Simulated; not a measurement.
# Settings and field gradients in ZnH2O2

Cell: a Materials Project structure (computed, not necessarily an observed phase), atoms as given.

Space group P2_12_12_1 (No. 19); a = 4.8734, b = 5.1919, c = 8.1078 Å.

| site | Wyckoff | site symmetry | x | y | z |
| --- | --- | --- | --- | --- | --- |
| Zn | 4a | 1 | 0.9346 | 0.1499 | 0.8742 |
| H5 | 4a | 1 | 0.6392 | 0.8571 | 0.7137 |
| H9 | 4a | 1 | 0.8056 | 0.4347 | 0.3868 |
| O13 | 4a | 1 | 0.8685 | 0.6097 | 0.4170 |
| O17 | 4a | 1 | 0.8097 | 0.8288 | 0.7783 |

One atom of each set is listed.

Reference run. Level of theory: DFT, PBE, plane waves and PAW, scalar-relativistic, 420 eV cutoff, Γ-centred 5×5×3 k-points, Fermi–Dirac smearing 0.02 eV.

It gives V_zz (10²¹ V/m²) O13 7.97 (η 0.86), H9 3.19 (η 0.05), Zn -1.85 (η 0.42), among others. Each of these runs changes the input as listed (caps on SCF iterations aside):

A. basis.xc_grid: not typed → 4; scf.convergence.dr2_threshold: not typed → 1e-05
B. scf.lower_state_search: not typed → light; hamiltonian.xc: pbe → lda

Problem. Which of these changes matter for the gradients?

Solution. 

| run | O13 V_zz (η) | H9 V_zz (η) | Zn V_zz (η) | largest change of a gradient tensor, all atoms | note |
| --- | --- | --- | --- | --- | --- |
| A | 7.97 (0.86) | 3.19 (0.05) | -1.85 (0.42) | 0.00 | converged |
| B | 7.19 (0.96) | 3.24 (0.04) | -1.85 (0.41) | 0.82 | converged; another functional |

Run B moves them most, on O17 (V_zz from 7.41 to 6.64).

In run B the shift comes from hamiltonian.xc: the other keys steer the path to self-consistency or leave the density as it is.

On the reference run: The largest force is 0.3 eV/Å, so the atoms aren't at the calculated equilibrium and relaxing them would move these values.

Time and hardware: 3 timed runs behind this (inputs of 20 atoms) took 16 to 17 s of wall time each, on one thread of AMD EPYC 9R45 (Zen 5). Launch command: `dft run input.yaml --threads 1 --pin off --max-ram 2560MiB --backend cpu --events-out ev --progress --plain --runs-dir out`. The hosts were shared with other jobs. The program was a development build.
